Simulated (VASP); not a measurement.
A run of VASP 6.6.1 is set up as follows.

File INCAR:

```
ALGO     = Fast           # electronic algorithm
EDIFF    = 1E-6           # SCF threshold, eV
ENCUT    = 520            # plane-wave cutoff, eV
GGA      = PS             # functional
ISIF     = 2              # what is computed and relaxed
ISMEAR   = -1             # smearing method
LASPH    = T              # aspherical terms in the spheres
LCHARG   = F              # write CHGCAR
LREAL    = Auto         
LWAVE    = F              # write WAVECAR
NBANDS   = 88             # bands
NELECT   = 128.0        
NELM     = 100            # most SCF steps
PREC     = Accurate       # precision mode
SIGMA    = 0.05           # smearing width, eV
```

KPOINTS

```
k-points
0
Gamma
  2 2 2
```

The input POSCAR:

```
Be8H15O16
1.0
   -4.5259000000     -4.6314000000      0.0000000000
    4.5259000000     -4.6314000000      0.0000000000
    0.0000000000      0.0000000000      7.0193000000
Be H O
8 15 16
Direct
    0.1380292156      0.1765408928      0.6329833459
    0.1206940384      0.5750567066      0.1188864987
    0.8362070816      0.3725203011      0.3496360036
    0.9009523844      0.8825472053      0.8579915376
    0.6246370729      0.6816202143      0.6074822276
    0.6287290109      0.0799983717      0.1348709985
    0.3149621644      0.8568433372      0.3759349223
    0.4198649924      0.3826569233      0.8868690610
    0.3164858016      0.5786215094      0.5900873306
    0.9460822156      0.1890173224      0.0931289445
    0.8853209374      0.7170671094      0.4370663741
    0.8663985664      0.5083261388      0.9481714701
    0.0979694930      0.4764356544      0.7947943527
    0.0268991531      0.8812927543      0.1868704857
    0.7333440298      0.3634949390      0.7635234283
    0.8182326690      0.0824453118      0.5988346416
    0.4587971406      0.6583596586      0.0244896215
    0.4343624426      0.1669460171      0.4151838502
    0.3359646972      0.0177296501      0.9845426182
    0.5885497831      0.9457163135      0.8153092189
    0.6401881263      0.7735096756      0.2816520166
    0.5259277028      0.3641919155      0.2134970724
    0.1665730928      0.8430352330      0.7130198168
    0.3630726415      0.5349279631      0.0471414529
    0.8935008264      0.2013732937      0.5365634750
    0.9587767223      0.6331177373      0.9320587523
    0.7960632653      0.6057806696      0.4594190304
    0.2105093591      0.3839113344      0.7429658228
    0.0454414172      0.3817944078      0.2339549528
    0.1480673625      0.7905473112      0.2619064579
    0.6250531291      0.4824737526      0.7802344963
    0.8497175414      0.0443749576      0.0662886613
    0.4119495153      0.6896180453      0.5365492286
    0.4585390132      0.1215231710      0.9534996367
    0.2744153753      0.1089676190      0.4478366789
    0.7083524750      0.8806055075      0.7316684000
    0.5207076695      0.8817408342      0.2344393316
    0.6331803335      0.2765661794      0.2673201031
    0.1128081423      0.9875070972      0.7793369709
```

Potentials or basis: VASP PAW PBE potentials, release 64 (Be, H, O).

Command:

```console
$ cat potpaw_PBE.64/Be/POTCAR potpaw_PBE.64/H/POTCAR potpaw_PBE.64/O/POTCAR > POTCAR
$ mpirun -np 1 vasp_std > vasp.out
```

Problem. Estimate the largest force.

Solution. 7.067 eV/Å.

Problem. Predict the band gap on the k mesh.

Solution. 3.02 eV, indirect (least direct gap 3.04 eV).

Forces on the atoms (eV/Å):
```
Be   0.737  0.024 -1.788
Be  -0.528  0.063  1.432
Be  -1.550 -1.219  1.299
Be  -0.279 -0.664  2.049
Be  -2.304 -0.588  1.875
Be   0.403  1.183  0.013
Be  -0.328 -3.428  1.348
Be  -0.538  1.084 -1.366
H   -0.294 -0.889 -0.477
H   -0.506  1.624  0.502
H   -0.719 -1.745 -0.671
H    1.284 -1.568 -0.312
H   -0.179 -0.154  0.021
H   -1.708 -1.010  1.709
H    1.951 -0.134 -0.771
H    0.763 -0.892 -0.969
H    0.088  1.984  0.984
H    1.866  3.148  0.916
H    0.522 -3.107 -0.925
H   -0.498 -0.821 -0.981
H    2.769  0.285 -0.752
H    1.472 -0.210 -0.238
H    2.440 -2.011  1.145
O    0.359 -2.124  0.111
O   -0.347  0.239  1.398
O   -0.583 -0.095  0.773
O    0.668  1.446 -0.154
O   -0.453 -0.269 -0.427
O    1.267  0.943 -1.957
O    3.726  4.545 -3.924
O   -2.067  1.341  0.339
O   -1.816 -2.288 -1.155
O    2.613  2.783 -0.171
O   -0.053  1.724  0.670
O   -3.024 -2.895  0.104
O    1.642  1.065  0.088
O   -3.691 -0.759  0.692
O    0.437  0.390  0.443
O   -3.540  3.002 -0.868
```

Caveat: the k mesh is coarse (spacing up to 0.49 Å⁻¹), so the values aren't converged; the cell carries a net charge on a neutralising background, which shifts energy and pressure; the cell is charged against a uniform background, so pressure and absolute levels hang on convention; the PAW data sets were made with another functional, which shifts forces and pressure a little. Expect the measured gap to be larger: semilocal functionals such as PBEsol lack the derivative discontinuity.

Timing: the PBEsol single point behind this (39 atoms in its input) took 2.6 min on one MPI rank of Intel Xeon 6975P-C (Granite Rapids). The host was shared, so the time is rough.
